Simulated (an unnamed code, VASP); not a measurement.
# Al36N35O (O_N): VASP beside the unnamed code

Wanted: the spread between two codes on one cell, functional and k mesh. The cell is taken from a series of runs on this material, whose earlier steps may have relaxed, scaled, displaced or heated it; both programs get it as it stands.

Calculated with the unnamed code; plane waves, with VASP 6.6.1 beside it; r2SCAN.

### 1. Starting point

The cell holds 72 atoms: 36 Al, 35 N and 1 O. Cell: a = 9.320 Å, b = 9.320 Å, c = 9.956 Å, α = 90.0°, β = 90.0°, γ = 120.0°. It derives from AlN (AlN (P6_3mc)). Nearest the centre at fractional (0.556, 0.444, 0.440): O72 at 0.88 Å, Al18 at 1.79 Å, Al14 at 1.79 Å, Al30 at 1.92 Å, Al17 at 2.14 Å, Al19 at 2.94 Å, N65 at 3.05 Å, N49 at 3.08 Å. The cell carries charge −1.

Coordinates:

```xyz
72
Lattice="9.3196 0.0000 0.0000 -4.6598 8.0710 0.0000 0.0000 0.0000 9.9565" Properties=species:S:1:pos:R:3 pbc="T T T"
Al    1.5682    0.9091    2.5179
Al   -0.0012    1.7974    4.9702
Al    1.5540    0.9060    7.4543
Al    0.0061    1.8028    0.0083
Al    0.0167    3.6008    2.5192
Al   -1.5610    4.4943    4.9915
Al    0.0037    3.5907    7.4553
Al   -1.5393    4.4894    0.0296
Al   -1.5556    6.2803    2.5024
Al   -3.1074    7.1687    4.9900
Al   -1.5421    6.2890    7.4713
Al   -3.0988    7.1914    0.0281
Al    4.6531    0.9017    2.4695
Al    3.1085    1.8937    4.9682
Al    4.6694    0.9051    7.4480
Al    3.1119    1.7838    9.8686
Al    3.0217    3.5409    2.2460
Al    1.6495    4.4414    4.9712
Al    3.1661    3.6279    7.3265
Al    1.5428    4.5021    9.8682
Al    1.5508    6.2759    2.4698
Al    0.0029    7.1802    4.9610
Al    1.5600    6.2890    7.4487
Al    0.0068    7.1834    9.9525
Al    7.7697    0.9039    2.5081
Al    6.1940    1.8231    4.9785
Al    7.7700    0.9036    7.4661
Al    6.2213    1.7939    0.0156
Al    6.1876    3.5978    2.5125
Al    4.6240    4.4748    5.1624
Al    6.2720    3.5978    7.5273
Al    4.6624    4.4906    9.9141
Al    4.6517    6.2579    2.5105
Al    3.1171    7.1519    4.9782
Al    4.6942    6.3304    7.5270
Al    3.1064    7.1894    0.0152
N     1.5455    0.8634    4.4163
N     0.0089    1.8010    1.9097
N     1.5374    0.8966    9.3488
N     0.0002    1.7960    6.8734
N    -0.0331    3.6067    4.4174
N    -1.5597    4.4849    1.9209
N    -0.0157    3.5853    9.3496
N    -1.5321    4.4982    6.8889
N    -1.5520    6.2856    4.3950
N    -3.1102    7.1699    1.9182
N    -1.5504    6.2866    9.3760
N    -3.0866    7.1894    6.8878
N     4.6410    0.9221    4.3678
N     3.1181    1.7289    1.7840
N     4.6823    0.8962    9.3392
N     3.1070    1.7779    6.8923
N     1.5039    4.5294    1.7841
N     3.1067    3.5954    9.3245
N     1.5362    4.4962    6.8952
N     1.5593    6.2599    4.3680
N     0.0010    7.1766    1.8942
N     1.5577    6.3102    9.3394
N     0.0133    7.1851    6.8579
N     7.7480    0.8950    4.4007
N     6.2180    1.7958    1.9099
N     7.7699    0.9069    9.3707
N     6.2255    1.8119    6.8816
N     6.1937    3.6168    4.4057
N     4.6249    4.4652    1.8854
N     6.2391    3.5824    9.4133
N     4.7926    4.5632    7.0620
N     4.6694    6.2647    4.4013
N     3.1090    7.1815    1.9086
N     4.6622    6.3144    9.4128
N     3.1265    7.1791    6.8819
O     2.4829    3.2269    3.8748
```

### 2. The unnamed code: single point, r2SCAN

The unnamed code runs on its PAW soft_1 files.

A single point takes one fixed geometry, so differences don't come from the geometry; what else differs is listed under the comparison.

Contents of input.yaml:

```yaml
crystal:
  checkpoint: "../qm1.relax.run"
  host: checkpoint
total_charge: -1
basis:
  ecutwfc: 500
  xc_grid: 2
hamiltonian:
  xc: r2scan
  pseudopotentials: { kind: paw, paw: { folder: soft_1 } }
kpoints:
  mp_grid: { grid: [2, 2, 2], shift: [0.5, 0.5, 0.5] }
scf:
  occupations: { method: fermi_dirac, width: 0.01 }
  max_iter: 100
output:
  forces: true
  eigenvalues: true
  charged_corrections:
    epsilon: [4.49, 4.49, 4.72]
    static_epsilon: [8.15, 8.15, 9.65]
    defect_position: [0.555556, 0.444444, 0.440398]
  eigenstates: { localisation: true }
  populations: true
  band_densities: [{ bands: [v1, v1] }, { bands: [c1, c1] }]
  write_density: true
  write_potential: true
  volumetric_format: npy
  elf: true
checkpoint:
  read: "../qm1.relax.run"
  write: "../qm1.point.run"
  compress: false
  write_wavefunctions: false
  write_every: 100000
```

Run with:

```sh
dft run input.yaml --threads 4 --pin off --max-ram 7536MiB --backend cpu --events-out ev --progress --plain --runs-dir out
```

Numbers of over 12 decimals in the logs are rounded to 6 here.

Log:

```text
crystal.checkpoint: the structure is that of <dir>, a `relax` run, at its step 15: its result, under r2scan at a charge of -1 e; 72 atoms read, 0 with a starting moment; crystal.structure_sha256 for this input is
Engine: dft, x86_64-unknown-linux-gnu
Pseudopotentials: kind: paw
Pseudopotential: Al, paw, valence charge 3, recommended cutoff 500 eV (meta_gga), soft_1/Al.paw
Pseudopotential: N, paw, valence charge 5, recommended cutoff 500 eV (meta_gga), soft_1/N.paw
Pseudopotential: O, paw, valence charge 6, recommended cutoff 500 eV (meta_gga), soft_1/O.paw
Functional definition: r2SCAN
  parameter k0 = 0.174
  parameter k1 = 0.065
  parameter a1 = 4.9479
  exchange = r2scan_x(k0 = k0, k1 = k1, a1 = a1)
  correlation = r2scan_c
Crystal: 72 atoms, lattice volume = 748.907 Å³
Basis set: ecut = 500 eV, 18913 PW (Γ), exchange–correlation on 144×144×150 points (8 copies of the dense FFT grid, shifted against one another)
Bands: 217, of which v1, the nominal top of the filled ones, is band 145 counted from 1 (144 counted from 0)
Symmetry: 1 space group operations
Space group: P1 (ITA 1), of the structure as read, at distance tolerance 9.1e-5 Å
k-points: 4 of 8 (time reversal used)
Non-local potential: Al, projectors of the file, l = 0: 2, l = 1: 2, l = 2: 1
Non-local potential: N, projectors of the file, l = 0: 2, l = 1: 2, l = 2: 1
Non-local potential: O, projectors of the file, l = 0: 2, l = 1: 2, l = 2: 1
PAW form: soft (Blöchl's): semilocal exchange-correlation on the pseudo side does not see the compensation charge
PAW frozen core: Al, regenerated for the run's functional (the file was generated under x = pbe(κ = 0.804, μ = 0.219515), c = pbe(β = 0.066725))
PAW frozen core: N, regenerated for the run's functional (the file was generated under x = pbe(κ = 0.804, μ = 0.219515), c = pbe(β = 0.066725))
PAW frozen core: O, regenerated for the run's functional (the file was generated under x = pbe(κ = 0.804, μ = 0.219515), c = pbe(β = 0.066725))
PAW one-centre angular grid: Al, 302 points (default); XC on 160 Gauss nodes
PAW one-centre angular grid: N, 302 points (default); XC on 160 Gauss nodes
PAW one-centre angular grid: O, 302 points (default); XC on 160 Gauss nodes
Initial density: read from a saved state, or passed on in memory by an earlier SCF of this step, an earlier step, the calling program or the single point that the run made first
Initial wavefunctions: pseudopotential atomic-orbital guess — the wavefunctions supplied were not used: k-point sampling differs
Functional: x = r2scan, c = r2scan; τ floored in thin density (d = 2e-4 eV/Å³)
iter 1 solved again at ethr=4.91e-6 eV; its pass at ethr=3.10e-3 eV (dr2=1.42e-2 eV) is discarded
SCF iter   1: F=—  HF=-33595.073076 eV  |F-HF|=—  |Δ(HF+E_count)|=         —  Δρ=1.51e-3  dr2=1.22e-2  dr2_τ=8.64e-4  ethr=4.91e-6  ⟨swp⟩=11.0  Hψ=6336  notcnv=0
preconditioner: auto → Resta (q_TF=auto, 2.329 Å⁻¹)  ε∞=3.7  [insulator: Δε(μ)=2.165 eV  Ē_g=14.192 eV  σ=0.010 eV  W_gap=1.00  n_scr=156 (ndim 8)  ℏωp=23.1 eV  f_vac=0.000  D(μ)=0.00/eV (n_scr^D=0)  ε∞_Penn≈3.7]
SCF iter   2: F=—  HF=-33595.071923 eV  |F-HF|=—  |Δ(HF+E_count)|=   1.15e-3  Δρ=7.20e-4  dr2=1.86e-3  dr2_τ=2.11e-4  ethr=4.21e-6  ⟨swp⟩=3.0  Hψ=1596  notcnv=0  defer=197
SCF iter   3: F=—  HF=-33595.072376 eV  |F-HF|=—  |Δ(HF+E_count)|=   4.54e-4  Δρ=2.74e-4  dr2=3.36e-4  dr2_τ=2.23e-5  ethr=6.42e-7  ⟨swp⟩=2.0  Hψ=671  notcnv=0  defer=197
SCF iter   4: F=—  HF=-33595.072506 eV  |F-HF|=—  |Δ(HF+E_count)|=   1.30e-4  Δρ=3.77e-5  dr2=9.28e-6  dr2_τ=8.17e-7  ethr=1.16e-7  ⟨swp⟩=3.0  Hψ=1247  notcnv=0  defer=197
SCF iter   5: F=—  HF=-33595.072006 eV  |F-HF|=—  |Δ(HF+E_count)|=   5.01e-4  Δρ=1.99e-5  dr2=2.63e-6  dr2_τ=4.06e-7  ethr=3.20e-9  ⟨swp⟩=2.0  Hψ=1247  notcnv=0  defer=197
SCF iter   6: F=-33595.072005 eV  HF=-33595.072005 eV  |F-HF|=1.04e-8  |Δ(HF+E_count)|=   4.01e-7  Δρ=3.21e-6  dr2=5.39e-8  dr2_τ=5.48e-9  ethr=3.45e-11  ⟨swp⟩=13.8  Hψ=6494  notcnv=0
SCF 1 converged in 6 iterations: F = -33595.072005 eV  dr2 = 5.39e-8
  greatest PAW one-centre occupation: 0.877 electrons in one spin orbital (limit 2), on the O atom at site 34 (counted from 0), in its partial waves of l = 0
SCF converged after 6 iterations
Free energy (F): -33595.072005 eV
Harris-Foulkes:  -33595.072005 eV  (|F-HF|=1.04e-8)
Internal energy: -33595.072005 eV  (E = F + TS)
E sigma→0 (E₀):  -33595.072005 eV
Fermi energy:    11.132415 eV
--- Per-component energies (eV) ---
  E_band       = 413.589459
  E_kinetic    = 5744.144649
  E_local      = -7823.603667  (includes V_loc(G=0)·N_el)
  E_nonlocal   = 1589.678150
  E_hartree    = 2932.889319
  E_xc         = -3490.120549
  E_vxc        = -4279.341760  (∫ρ·V_xc dr)
  E_paw        = -21816.336184  (= ΣΔE_a)
  E_vpaw       = -912.171013  (= ΣTr[D̂ρ^β])
[...]
k-point 1: bands = [... 141 lower, 6.5675, 6.6143, 6.7261, 10.0450, 12.3281, 12.7621, 12.8384, 12.9671, ... 68 higher]
  k-point 2: bands = [... 141 lower, 6.5038, 6.6613, 6.7330, 9.9647, 12.2236, 12.5736, 12.7781, 12.8942, ... 68 higher]
  k-point 3: bands = [... 141 lower, 6.5040, 6.6586, 6.7393, 9.9661, 12.2178, 12.4978, 12.8216, 13.0096, ... 68 higher]
--- Löwdin populations: 72 sites ---
  site symbol       q [e]
     0     Al      1.8696
     1     Al      1.8805
     2      N      6.0689
     3      N      6.0687
     4     Al      1.8710
     5     Al      1.8695
     6      N      6.0787
     7      N      6.0765
     8     Al      1.8702
     9     Al      1.8786
    10      N      6.0674
    11      N      6.0717
    12     Al      1.8708
    13     Al      1.8705
    14      N      6.0788
    15      N      6.0809
    16     Al      1.8744
    17     Al      1.8775
    18      N      6.0785
    19      N      6.0720
    20     Al      1.8671
    21     Al      1.8704
    22      N      6.0701
    23      N      6.0806
[...]
64     Al      1.8726
    65     Al      1.8830
    66      N      6.0585
    67      N      6.0753
    68     Al      1.8681
    69     Al      1.8700
    70      N      6.0820
    71      N      6.0711
  spilling = 0.008655 (of n_electrons = 290.000000)
--- Band densities, each state counted as filled ---
  window                                       electrons  max residual (eV)  cut levels
  bands: [v1, v1]                               2.000000             2.6e-9           0
  bands: [c1, c1]                               2.000000             9.4e-5           0
```

Run time: 85 s. Hardware: 4 threads of Intel Xeon Platinum 8259CL at 2.50GHz (Skylake/Cascade Lake), shared host; peak memory 4 GiB.

The column dr2 measures how far the density is from self-consistency, as an energy; F and HF (Harris–Foulkes) agree once it is small.

### 3. VASP: single point, r2SCAN

The same cell, functional, mesh and smearing now go to VASP, with its own data sets.

Lines of VASP's logs that name or quote its potential files are left out.

Contents of INCAR:

```
SYSTEM = Al36N35O
PREC = Accurate
ENCUT = 580
EDIFF = 1E-06
NELM = 120
ISMEAR = -1
SIGMA = 0.01
LREAL = Auto
ALGO = Normal
METAGGA = R2SCAN
LASPH = .TRUE.
NELECT = 290
NBANDS = 200
LORBIT = 11
LWAVE = .FALSE.
LCHARG = .FALSE.
ISIF = 2
ISYM = 0
GGA_COMPAT = .FALSE.
EFERMI = MIDGAP
LMIXTAU = .TRUE.
KPAR = 4
```

Contents of POSCAR:

```
Al36N35O
1.0
    9.3195655359      0.0000000860      0.0000000000
   -4.6597828424      8.0709804634      0.0000000000
    0.0000000000      0.0000000000      9.9564777190
Al N O
36 35 1
Direct
    0.2245880424      0.1126409242      0.2528952328
    0.1112225902      0.2226980380      0.4991969201
    0.2228774348      0.1122529290      0.7486874015
    0.1123412033      0.2233671924      0.0008305942
    0.2248699076      0.4461476219      0.2530206419
    0.1109227059      0.5568421940      0.5013303747
    0.2228405568      0.4448850609      0.7487921901
    0.1129505245      0.5562418033      0.0029691815
    0.2221522813      0.7781324905      0.2513384794
    0.1106782177      0.8882012181      0.5011804468
    0.2241394873      0.7792162156      0.7504004981
    0.1130036459      0.8910155180      0.0028209806
    0.5551488023      0.1117261769      0.2480261796
    0.4508684171      0.2346358370      0.4989879157
    0.5571031252      0.1121404933      0.7480598798
    0.4444204553      0.2210182086      0.9911697770
    0.5435964349      0.4387216866      0.2255839877
    0.4521330287      0.5502888743      0.4992963311
    0.5644747626      0.4495028432      0.7358528909
    0.4444502991      0.5578099101      0.9911359518
    0.5551921597      0.7775848515      0.2480563659
    0.4451319996      0.8896352131      0.4982730222
    0.5569966808      0.7792103455      0.7481280798
    0.4457453576      0.8900340932      0.9996030281
    0.8896986912      0.1119968385      0.2519063828
    0.7775594148      0.2258810517      0.5000303896
    0.8897127698      0.1119595598      0.7498738729
    0.7786889280      0.2222710458      0.0015665016
    0.8868224493      0.4457700370      0.2523477820
    0.7733766263      0.5544341788      0.5184959306
    0.8958750495      0.4457672607      0.7560249291
    0.7784707646      0.5563840979      0.9957399409
    0.8868082158      0.7753597450      0.2521484070
    0.7775295805      0.8861288876      0.4999951817
    0.8958651722      0.7843447429      0.7559934193
    0.7787078279      0.8907693352      0.0015261963
    0.2193201293      0.1069735051      0.4435629068
    0.1125286905      0.2231508369      0.1918022148
    0.2205115810      0.1110878454      0.9389652611
    0.1112892593      0.2225309165      0.6903465928
    0.2198866796      0.4468721588      0.4436700467
    0.1104789206      0.5556800471      0.1929258504
    0.2204302141      0.4442213948      0.9390479188
    0.1142647576      0.5573248415      0.6919036584
    0.2228686249      0.7787957059      0.4414253891
    0.1104557716      0.8883605239      0.1926604665
    0.2231055898      0.7789201872      0.9417001241
    0.1141923042      0.8907752012      0.6917908650
    0.5551122950      0.1142540964      0.4386906763
    0.4416844758      0.2142122310      0.1791826136
    0.5579356567      0.1110454725      0.9379975168
    0.4435263964      0.2202768345      0.6922455019
    0.4419607008      0.5611901860      0.1791901818
    0.5560952880      0.4454756722      0.9365212101
    0.4433773196      0.5570799970      0.6925355617
    0.5551117708      0.7756016059      0.4387094606
    0.4447043338      0.8891836975      0.1902439043
    0.5580606847      0.7818379393      0.9380187311
    0.4465441450      0.8902384157      0.6887896116
    0.8868205599      0.1108948924      0.4419940148
    0.7784442598      0.2224961657      0.1918263201
    0.8899039944      0.1123635990      0.9411659278
    0.7802508715      0.2244994172      0.6911684715
    0.8886527513      0.4481178658      0.4424949928
    0.7728745001      0.5532368186      0.1893634943
    0.8913967215      0.4438579613      0.9454425691
    0.7969410328      0.5653879503      0.7092857791
    0.8891349361      0.7762049705      0.4420551937
    0.7784899728      0.8897912976      0.1916899703
    0.8914413474      0.7823534085      0.9453931095
    0.7802236335      0.8894957914      0.6911972253
    0.4663285907      0.3998198149      0.3891689011
```

Contents of KPOINTS:

```
Points of the shifted mesh
8
Reciprocal
 0.2500000000  0.2500000000  0.2500000000 1
 0.2500000000  0.2500000000  0.7500000000 1
 0.2500000000  0.7500000000  0.2500000000 1
 0.2500000000  0.7500000000  0.7500000000 1
 0.7500000000  0.2500000000  0.2500000000 1
 0.7500000000  0.2500000000  0.7500000000 1
 0.7500000000  0.7500000000  0.2500000000 1
 0.7500000000  0.7500000000  0.7500000000 1
```

PAW data sets: Al, N and O (PBE family, release 64).

Run with:

```sh
mpirun -np 8 vasp_std
```

Log:

```text
[banner, memory and clock lines left out]
running    8 mpi-ranks, on    1 nodes
[...]
|                                                                             |
|           W    W    AA    RRRRR   N    N  II  N    N   GGGG   !!!           |
|           W    W   A  A   R    R  NN   N  II  NN   N  G    G  !!!           |
|           W    W  A    A  R    R  N N  N  II  N N  N  G       !!!           |
|           W WW W  AAAAAA  RRRRR   N  N N  II  N  N N  G  GGG   !            |
|           WW  WW  A    A  R   R   N   NN  II  N   NN  G    G                |
|           W    W  A    A  R    R  N    N  II  N    N   GGGG   !!!           |
|                                                                             |
|     For optimal performance we recommend to set                             |
|       NCORE = 2 up to number-of-cores-per-socket                            |
|     NCORE specifies how many cores store one orbital (NPAR=cpu/NCORE).      |
|     This setting can greatly improve the performance of VASP for DFT.       |
[...]
DAV:   5    -0.836203916182E+03   -0.43259E-01   -0.43214E-01  3920   0.153E+00BRMIX: very serious problems
 the old and the new charge density differ
 old charge density:   289.00000 new  290.00000
BRMIX: very serious problems
 the old and the new charge density differ
 old charge density:   289.00000 new  290.00000
BRMIX: very serious problems
 the old and the new charge density differ
 old charge density:   289.00000 new  290.00000
BRMIX: very serious problems
 the old and the new charge density differ
 old charge density:   289.00000 new  290.00000
    0.536E+01
DAV:   6    -0.705296641942E+03    0.13091E+03   -0.29804E+02  3768   0.330E+01    0.237E+01
DAV:   7    -0.678764413801E+03    0.26532E+02   -0.14032E+01  3648   0.101E+01    0.135E+01
DAV:   8    -0.705602128831E+03   -0.26838E+02   -0.96264E+00  3352   0.968E+00    0.770E+00
DAV:   9    -0.671250615148E+03    0.34352E+02   -0.92208E+00  3328   0.812E+00    0.202E+00
[...]
DAV:  26    -0.678411722846E+03   -0.12730E-05   -0.50113E-07  1832   0.210E-03    0.648E-03
DAV:  27    -0.678411723873E+03   -0.10265E-05   -0.16783E-07  1800   0.143E-03    0.359E-03
DAV:  28    -0.678411724350E+03   -0.47772E-06   -0.14331E-07  1792   0.870E-04
   1 F= -.67841172E+03 E0= -.67841172E+03  d E =0.000000E+00
```

Hardware: 8 MPI ranks of Intel Xeon 6975P-C (Granite Rapids), shared host.

Parts of OUTCAR (step 3):

```text
 POSITION                                       TOTAL-FORCE (eV/Angst)
 -----------------------------------------------------------------------------------
      1.56818      0.90912      2.51795         0.021297     -0.006154     -0.011422
     -0.00118      1.79739      4.97024        -0.017712      0.023616     -0.026588
      1.55405      0.90599      7.45429         0.016334     -0.015267     -0.017846
      0.00613      1.80279      0.00827        -0.028143      0.008798     -0.017731
      0.01674      3.60085      2.51919         0.024488     -0.021033     -0.005981
     -1.56101      4.49426      4.99148        -0.014185      0.013509     -0.011216
      0.00371      3.59066      7.45533         0.021947     -0.022214     -0.026256
     -1.53932      4.48942      0.02956        -0.030543      0.014030     -0.011308
     -1.55557      6.28029      2.50245         0.030137     -0.012620     -0.020181
     -3.10735      7.16865      4.98999         0.009837      0.005582      0.013437
     -1.54210      6.28904      7.47135         0.014671     -0.021288     -0.025508
     -3.09879      7.19137      0.02809        -0.028431      0.016208     -0.012916
      4.65313      0.90174      2.46947         0.022181     -0.017947     -0.024247
      3.10855      1.89374      4.96816        -0.058587     -0.039625     -0.030619
[...]
-----------------------------------------------------------------------------------
    total drift:                               -0.005688      0.009614      0.014197

  FREE ENERGIE OF THE ION-ELECTRON SYSTEM (eV)
  ---------------------------------------------------
  free  energy   TOTEN  =      -678.4117243503 eV

  energy  without entropy=     -678.4117243503  energy(sigma->0) =     -678.41172435
```

The run ends at a pressure of 3.15 GPa, with forces up to 0.091 eV/Å.

### 4. Side by side

Known differences besides the potentials themselves: VASP keeps PBE cores, the unnamed code makes them for the functional; the cutoff is 500 eV in the unnamed code and 580 eV in VASP (PREC = Accurate, projectors in real space). Total energies have different zeros and are not compared.

Both answers:

| quantity | unnamed code | VASP | difference |
| --- | --- | --- | --- |
| gap on the k mesh (eV) | 2.173 | 2.181 | -0.008 |

Forces on 10 of the 72 atoms, those with the largest forces and the largest differences (eV/Å; atoms numbered as in POSCAR):

| atom | unnamed code x, y, z | VASP x, y, z |
| --- | --- | --- |
| Al10 | 0.010, 0.012, 0.002 | 0.010, 0.006, 0.013 |
| Al14 | -0.054, -0.035, -0.023 | -0.059, -0.040, -0.031 |
| Al17 | 0.029, -0.013, -0.034 | 0.029, -0.012, -0.050 |
| Al18 | -0.068, 0.005, -0.040 | -0.074, 0.004, -0.046 |
| Al30 | 0.040, 0.041, -0.025 | 0.045, 0.045, -0.022 |
| N64 | 0.031, -0.034, 0.042 | 0.033, -0.036, 0.043 |
| N65 | -0.050, 0.029, 0.022 | -0.051, 0.029, 0.022 |
| N67 | -0.067, 0.012, -0.028 | -0.074, 0.008, -0.031 |
| N68 | 0.009, -0.060, 0.067 | 0.009, -0.059, 0.068 |
| O72 | 0.022, 0.010, 0.020 | 0.022, 0.010, 0.043 |

The forces differ by 3.9 meV/Å r.m.s., which is 14.0 % of the r.m.s. force of 0.028 eV/Å (both taken over all components). A gap on the mesh is an upper bound, since the band edges may lie between its points. The cell carries a charge of -1 e against a uniform background, so its pressure also hangs on how the neutralising background is counted, and in a defect's cell a gap may be the spacing between its levels.

### 5. Summary of results

| Item | Value |
| --- | --- |
| difference in gap on the k mesh (single point, r2SCAN) | -0.0080 eV |

What this shows: The difference in gap on the k mesh is -0.0080 eV (single point, r2SCAN), within the 0.08 eV picked in this series as the mark of a large difference. How closely two codes agree says nothing of how well the functional describes the real material.

[Lines on the potential files, build, host, timing and source positions are cut from VASP's logs without a mark.]

[Logs are printed without paths, hosts, clocks, repeated set-up lines and the standing remarks that a program may print on its own settings, such as how far it seeks lower states.]

[Hosts, paths, dates, database ids (printed as entryN), source tags and the programs' standing remarks are cut or masked in the printed files.]

[VASP runs that did not converge can be left out without a line of their own.]
